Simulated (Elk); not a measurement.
**KI in Elk: the effect of functional**

Crystal: KI.

```xyz
2
Lattice="0.0000 3.5328 3.5328 3.5328 0.0000 3.5328 3.5328 3.5328 0.0000" Properties=species:S:1:pos:R:3 pbc="T T T"
I     3.5328    3.5328    3.5328
K     0.0000    0.0000    0.0000
```

Alike in all runs:

```yaml
Program: Elk 11.2.3 (patched build)
Task: band structure
Potentials_or_basis: APW+lo
rgkmax: 8
k_mesh: 7 × 7 × 7
Occupations: fermi-dirac, width 0.05 eV
Spin: no spin polarisation
```

```tsv
functional	gap on the mesh (eV)
LDA	3.61
PBEsol	3.83
TB-mBJ	?
```

What does the run with functional TB-mBJ give?

gap on the mesh 5.84 eV.

Caveats: spin-orbit coupling is left out, which moves the levels of the heavy elements; some core charge leaks from the spheres; this is a model potential without an energy functional, so only levels have meaning (some runs).

Runs at the PBE level aren't shown here.

Wall times with 2 atoms in the input: LDA band structure, 16 s; PBEsol band structure, 17 s; TB-mBJ band structure, 78 s. They ran on 2 threads of Arm Neoverse V1. Each time covers all that its run computed. The hosts were shared with other jobs, which can slow a run.
